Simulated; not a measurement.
GdPd3:

```
Gd Pd
1.0
     4.08000    0.00000    0.00000
     0.00000    4.08000    0.00000
     0.00000    0.00000    4.08000
Gd Pd
1 3
Direct
  0.00000 0.00000 0.00000
  0.50000 0.50000 0.00000
  0.50000 0.00000 0.50000
  0.00000 0.50000 0.50000
```

Base run:

```yaml
Program: an electronic-structure code
Functional: LDA
Potentials_or_basis: built-in PAW
Cutoff: 420 eV
Density_cutoff: 1680 eV
k_mesh: 7 × 7 × 7
Occupations: fermi-dirac, width 0.05 eV
Spin: collinear spin, ferromagnetic start
Starting_moments: "[7.0, 0.0, 0.0, 0.0] μB"
```

Its results: band gap on the k mesh none (metal or under the smearing width); pressure -5.5 GPa; net moment 7.04 μB per cell; site moments Gd +6.91; Pd +0.01 μB.

Problem. The run is repeated on the same cell with these changes: functional from LDA to BLYP. What comes out?

Solution. Band gap on the k mesh none (metal or under the smearing width); pressure 15.0 GPa; net moment 7.02 μB per cell; site moments Gd +6.91; Pd +0.01 μB.

BLYP binds less tightly than LDA, so the same cell stands under more pressure.

Caveats: spin-orbit coupling is left out, which moves the levels of the heavy elements; without U or exact exchange the f levels are misplaced, which can shift volumes; the PAW data sets come from PBE, with cores solved anew for the run's functional, which leaves a small shift of forces and pressure; the potentials were made for another functional, which shifts forces and pressure (some runs).

Not every run made on this cell is shown here.

Wall times with 4 atoms in the input: BLYP band structure, 25 s on 2 threads of Arm Neoverse N1; LDA band structure, 57 s on 2 threads of AMD EPYC (Zen 3). Launch command: `dft run input.yaml --threads 2 --pin off --max-ram 5120MiB --backend cpu --events-out ev --progress --plain --runs-dir out`. The times give a sense of scale, and aren't a controlled comparison. The hosts were shared, and the program was a development build.
